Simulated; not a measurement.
A plane-wave DFT run (scalar-relativistic PAW potentials unless the input names others): input and command.

```yaml
crystal:
  lattice:
    - [2.7762368349, 0.0, 0.0]
    - [-1.3881184174, 2.4042916259, 0.0]
    - [0.0, 0.0, 4.6069963193]
  atoms:
    - { symbol: Ni, position: [0.0, 0.0, 0.5] }
    - { symbol: O, position: [0.6666666667, 0.3333333333, 0.7038965614] }
    - { symbol: O, position: [0.3333333333, 0.6666666667, 0.2961034386] }
basis:
  ecutwfc: 500
kpoints:
  mp_grid: { grid: [12, 12, 6] }
hamiltonian:
  xc: r2scan
  pseudopotentials: { kind: nc }
scf:
  occupations: { method: gaussian, width: 0.02 }
  max_iter: 80
output:
  forces: true
  eigenvalues: true
  stress: true
magnetization:
  spin_polarized: true
  spin_orbit: true
```

```bash
dft run input.yaml --threads 1 --pin off --max-ram 2560MiB --backend cpu --events-out ev --progress --plain --runs-dir out
```

What is wrong with this input?

The program refuses it, because of spin-orbit coupling on scalar files and without noncollinear: true (magnetization: not typed → {"spin_polarized": true, "spin_orbit": true}; hamiltonian.pseudopotentials: not typed → {"kind": "nc"}). Without those keys it is accepted.

Abridged log:
```
Error: 2 input errors — fix all and re-run
  1. inconsistent input (magnetization.spin_orbit, magnetization.noncollinear): true requires noncollinear: true — spin–orbit coupling acts on 2-spinor wavefunctions; set both flags
  2. inconsistent input (magnetization.spin_orbit, hamiltonian.pseudopotentials.kind): true requires a fully-relativistic hamiltonian.pseudopotentials.kind (nc_fr or paw_fr), or kind: all_electron without datasets and paw, which then solves Dirac's equation on LAPW. paw_fr resolves this project's PAW files (source: dft) by j as it reads them
```